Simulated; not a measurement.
A 6-atom cell of AlOCl started from a crystallographic database was relaxed with 3 functionals in a plane-wave code, cell and atoms free, the symmetry of the start kept (meshes: PBE-D3(BJ) 6×6×4, r2SCAN+rVV10 8×6×4, PBE-D4 8×6×4). The values are computed, spin-unpolarised, and not measurements.

The PBE-D3(BJ) result:
```cif
data_structure
_symmetry_space_group_name_H-M 'P 1'
_symmetry_Int_Tables_number 1
_cell_length_a 3.1520
_cell_length_b 3.6362
_cell_length_c 7.8529
_cell_angle_alpha 90.000
_cell_angle_beta 90.000
_cell_angle_gamma 90.000
_cell_volume 90.00
loop_
_atom_site_label
_atom_site_type_symbol
_atom_site_fract_x
_atom_site_fract_y
_atom_site_fract_z
_atom_site_occupancy
Al1 Al 0.00000 0.50000 0.10567 1
Al2 Al 0.50000 0.00000 0.89433 1
Cl1 Cl 0.50000 0.50000 0.31937 1
Cl2 Cl 0.00000 0.00000 0.68063 1
O1 O 0.50000 0.50000 0.95005 1
O2 O 0.00000 0.00000 0.04995 1
```

Space group Pmmn (No. 59), orthorhombic; a = 3.152 Å, b = 3.636 Å, c = 7.853 Å in the conventional setting, 15.00 Å³ an atom. Around Al lie 4 O at 1.87–1.99 Å and 2 Cl at 2.30 Å; around Cl lie 2 Al at 2.30 Å; around O lie 4 Al at 1.87–1.99 Å.

Q: How does the cell change with r2SCAN+rVV10?

A: a = 3.143 Å, b = 3.611 Å, c = 7.784 Å; the volume differs by -1.9 % from PBE-D3(BJ)'s. Al is surrounded by 4 O at 1.86–1.98 Å and 2 Cl at 2.29 Å; Cl is surrounded by 2 Al at 2.29 Å; O is surrounded by 4 Al at 1.86–1.98 Å.

Q: How does the cell change with PBE-D4?

A: a = 3.150 Å, b = 3.635 Å, c = 7.878 Å; the volume differs by +0.2 % from PBE-D3(BJ)'s. Around Al lie 4 O at 1.87–1.99 Å and 2 Cl at 2.30 Å; around Cl lie 2 Al at 2.30 Å; around O lie 4 Al at 1.87–1.99 Å.

Wall time of the runs with 6 atoms in the input: PBE band structure, 4.5 s; PBE-D4 relaxation, 8.3 s; PBE-D3(BJ) relaxation, 21 s; r2SCAN+rVV10 relaxation, 38 s. They ran on 2 threads of AMD EPYC 7R13 (Zen 3). Launch command: `dft run input.yaml --threads 2 --pin off --max-ram 20275MiB --backend cpu --events-out ev --progress --plain --runs-dir out`. Each time covers all that its run computed. The hosts were shared, so the times are rough. The program was a development build.
